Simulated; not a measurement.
Runs of the program on HfPd. It takes space group Pm-3m (No. 221, cubic). Conventional cell: a = 3.306 Å, b = 3.306 Å, c = 3.306 Å, α = 90.00°, β = 90.00°, γ = 90.00°. Around Hf (site symmetry m-3m) lie 8 Pd at 2.86 Å. Pd (site symmetry m-3m) has 8 Hf at 2.86 Å as nearest neighbours. The cell comes from a database or a generator and needn't be the stable form of this composition.

```csv
task,level,potentials or basis,spin,cell,k mesh,cutoff (eV),pressure (GPa),relaxed volume (Å³/atom)
band structure,PBEsol,"all-electron LAPW, relativistic spinors","SOC, no magnetisation",as given,6 × 6 × 6,256,-3.1,-
relaxation of cell and atoms,RPBE+D4,"all-electron LAPW, scalar-relativistic",off,relaxed,8 × 8 × 8,-,0.0,18.33
band structure,BLYP,"all-electron LAPW, scalar-relativistic",off,as given,8 × 8 × 8,255,9.9,-
relaxation of cell and atoms,PBEsol,"all-electron LAPW, scalar-relativistic",off,relaxed,8 × 8 × 8,-,0.0,(b)
relaxation of cell and atoms,revPBE,"all-electron LAPW, scalar-relativistic",off,relaxed,8 × 8 × 8,-,0.0,(a)
```

Alike in all rows: smearing fermi-dirac 0.05 eV; basis error allowed 0.001 eV/atom.

Question: Fill in the values left out.

Answer: (a) 18.81; (b) 17.77.

Caveats: the k mesh is thin for a metal, which can move the energy by tens of meV per atom (some runs).

The runs don't all hold the same shells in valence.

Runs at the PBE level aren't shown here.

Wall-clock times with 2 atoms in the input: BLYP band structure, 25 s; revPBE cell relaxation, 60 s; PBEsol cell relaxation, 62 s; RPBE+D4 cell relaxation, 62 s; PBEsol band structure with spin-orbit coupling, 2.9 min. They ran on one thread of Arm Neoverse V2. The times give a sense of scale, and aren't a controlled comparison. The hosts were shared, so the times are rough. The program was a development build.
